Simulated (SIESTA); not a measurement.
Runs of SIESTA 5.4.2 on CuO (Tenorite). Symmetry: C2/c, No. 15, monoclinic system. The conventional cell has a = 4.684 Å, b = 3.423 Å, c = 5.129 Å, α = 90.00°, β = 99.54°, γ = 90.00°. Cu (site symmetry -1) is surrounded by 4 O at 1.95 to 1.96 Å. O (site symmetry 2) has 4 Cu at 1.95 to 1.96 Å as nearest neighbours. 

| task | level | potentials or basis | cell | force tolerance | energy shift | gap on the mesh (eV) | pressure (GPa) | largest force (eV/Å) |
| --- | --- | --- | --- | --- | --- | --- | --- | --- |
| relaxation of cell and atoms | PBEGcGxHEG | PseudoDojo 0.4 standard (PBE files), DZP (energy shift 0.002 Ry) | relaxed | 0.04 eV/Å | 0.002 Ry | none | 0.0 | 0.01 |
| band structure | vdW-DF2 | PseudoDojo 0.4 standard (PBE files), DZP (energy shift 0.002 Ry) | as given | - | 0.002 Ry | none | 19.6 | 0.07 |
| band structure | PBE | PseudoDojo 0.4 standard (PBE files), SZ (energy shift 0.002 Ry) | as given | - | 0.002 Ry | none | (b) | (c) |
| band structure | PBE | PseudoDojo 0.4 standard (PBE files), DZ (energy shift 0.01 Ry) | as given | - | 0.01 Ry | none | (a) | 0.21 |
| band structure | PBE | SG15 1.2 NC or PseudoDojo by element (PBE files), DZP (energy shift 0.002 Ry) | as given | - | 0.002 Ry | none | 8.8 | 0.02 |

Alike in all rows: no spin polarisation; k mesh 10 × 10 × 5; smearing fermi-dirac 0.05 eV; grid cutoff 800 Ry.

**Question.** Fill in the values left out.

**Answer.** (a) -7.0; (b) 16.9; (c) 0.03.

Caveats: the basis of atomic orbitals isn't converged, which shifts pressures, moduli and gaps; the run has no spin polarisation; semilocal functionals often make such compounds metallic where correlation or magnetic order opens a gap, which also shifts bond lengths; semicore shells carry a single zeta, which can move pressures by several GPa and volumes by a few percent (some runs); the potentials were made for another functional, which shifts forces and pressure (some runs); so large a pressure means that the cell lies far from this level's equilibrium, or that cutoff or potentials fall short (some runs); the basis has no polarisation orbitals (some runs).

A gap of «none» marks a metal or a gap under the smearing width.

Wall times with 4 atoms in the input: PBE band structure (3 runs), 17 to 46 s each; vdW-DF2 band structure, 95 s; PBEGcGxHEG cell relaxation, 3.8 min. They ran on one thread of Arm Neoverse V1 or Arm Neoverse V2. The times give a sense of scale, and aren't a controlled comparison. The hosts were shared with other jobs, which can slow a run.
